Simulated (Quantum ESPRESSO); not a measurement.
A run of Quantum ESPRESSO 7.5 is set up as follows.

Contents of pw.in:

```
&CONTROL
  calculation = 'scf'
  prefix = 'pwscf'
  outdir = './tmp'
  pseudo_dir = './pseudo'
  tprnfor = .true.
  tstress = .true.
  disk_io = 'nowf'
/
&SYSTEM
  ibrav = 0
  nat = 3
  ntyp = 2
  ecutwfc = 90
  nbnd = 48
  occupations = 'smearing'
  smearing = 'fd'
  degauss = 0.00367493
/
&ELECTRONS
  conv_thr = 6d-10
  electron_maxstep = 120
  mixing_beta = 0.5
/
ATOMIC_SPECIES
Pb   207.2000 Pb.upf
I    126.9045 I.upf
CELL_PARAMETERS angstrom
   4.5550000000    0.0000000000    0.0000000000
  -2.2775000000    3.9447457142    0.0000000000
   0.0000000000    0.0000000000    6.9770000000
ATOMIC_POSITIONS crystal
Pb     0.0000000000    0.0000000000    0.0000000000
I      0.6666666667    0.3333333333    0.7350000000
I      0.3333333333    0.6666666667    0.2650000000
K_POINTS automatic
2 2 1 0 0 0
```

Potentials or basis: PseudoDojo 0.4 SR PBE stringent.

Launch:

```console
$ OMP_NUM_THREADS=2 pw.x -in pw.in > pw.out
```

Task: Estimate the band gap on the k mesh.

Result: 2.80 eV, indirect (least direct gap 3.13 eV).

Task: Predict the largest force.

Result: 0.120 eV/Å.

Task: Estimate the pressure.

Result: -4.0 GPa.

Forces on the atoms (eV/Å):
```
Pb   0.000  0.000  0.000
I    0.000  0.000  0.120
I    0.000  0.000 -0.120
```

Caveat: the k mesh is coarse (spacing up to 0.90 Å⁻¹), so the values aren't converged; this potential file gives levels or pressures that part from those of other sets; spin-orbit coupling is left out, which as a rule narrows the gap of such compounds by several tenths of an eV; an odd mesh through Γ misses points on the zone boundary, where band edges often lie; this functional lacks dispersion, which binds the layers, so the pressure and a relaxed spacing across them are unreliable.

Time and hardware: the PBE single point behind this (3 atoms in its input) took 38 s of wall time on 2 threads of Arm Neoverse N1. The host was shared with other jobs.
